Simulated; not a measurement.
Field gradients of TaNO from run to run

Cell of run 1: a COD entry.

```cif
data_TaNO
_symmetry_space_group_name_H-M 'P2_1/c'
_symmetry_Int_Tables_number 14
_cell_length_a 4.9680
_cell_length_b 5.0370
_cell_length_c 5.1850
_cell_angle_alpha 90.000
_cell_angle_beta 99.560
_cell_angle_gamma 90.000
loop_
_atom_site_label
_atom_site_type_symbol
_atom_site_symmetry_multiplicity
_atom_site_Wyckoff_symbol
_atom_site_fract_x
_atom_site_fract_y
_atom_site_fract_z
Ta Ta 4 e 0.2921 0.0440 0.2150
N N 4 e 0.4425 0.7529 0.4819
O O 4 e 0.0650 0.3331 0.3439
```

One atom of each set is listed.

Relaxed positions (PBE, cell held):

Ta (0.2941, 0.0455, 0.2160)
N (0.4417, 0.7562, 0.4806)
O (0.0627, 0.3269, 0.3454)

All runs are DFT with the program (plane waves and PAW, scalar-relativistic unless spin–orbit coupling is named, Γ-centred meshes, Fermi–Dirac smearing where given) in this cell.

Run 1: PBE, gradients read without the response of the cores, atoms as given; 420 eV, 4×4×4 k-points, smearing 0.02 eV.
Run 2: PBE, gradients read without the response of the cores, atoms relaxed; 420 eV, 4×4×4 k-points, smearing 0.02 eV.
Run 3: r2SCAN, gradients read without the response of the cores, at the relaxed atoms; 500 eV, 4×4×4 k-points, smearing 0.02 eV.
Run 4: PBE with spin–orbit coupling, gradients read without the response of the cores, at the relaxed atoms; 420 eV, 4×4×4 k-points, smearing 0.02 eV.

| run | Ta V_zz (η) | N V_zz (η) | O V_zz (η) |
| --- | --- | --- | --- |
| 1 | -13.90 (0.50) | 1.12 (0.46) | -2.93 (0.78) |
| 2 | ? | ? | ? |
| 3 | -12.79 (0.62) | 1.09 (0.59) | -3.15 (0.87) |
| 4 | -13.06 (0.62) | 1.11 (0.56) | -3.02 (0.85) |

V_zz in 10²¹ V/m².

Question: Estimate the row of run 2.

Answer: Ta: -12.95 (0.62); N: 1.12 (0.56); O: -2.98 (0.84). It lies nearest to run 4, from whose tensors on these sites it differs by 0.25 at most (largest principal value of the difference, on Ta). Taken one at a time, the positions of the atoms (as given or relaxed) move the tensors on these sites by up to 2.04 (largest principal value of the change, on Ta), the functional (r2SCAN with its higher cutoff) by 0.34 (Ta), spin–orbit coupling by 0.25 (Ta).

In run 1 the atoms aren't at the calculated equilibrium (largest force 0.51 eV/Å). The cell isn't the equilibrium one in runs 1, 2 (calculated pressure 5, 5 GPa), and the entry's cell may itself be off.

Timing: 4 timed runs behind this (inputs of 12 atoms) took 9.9 to 89 s of wall time each, on one thread of AMD EPYC 9R14 (Zen 4). Launch command: `dft run input.yaml --threads 1 --pin off --max-ram 3072MiB --backend cpu --events-out ev --progress --plain --runs-dir out`. The hosts were shared, and the program was a development build.
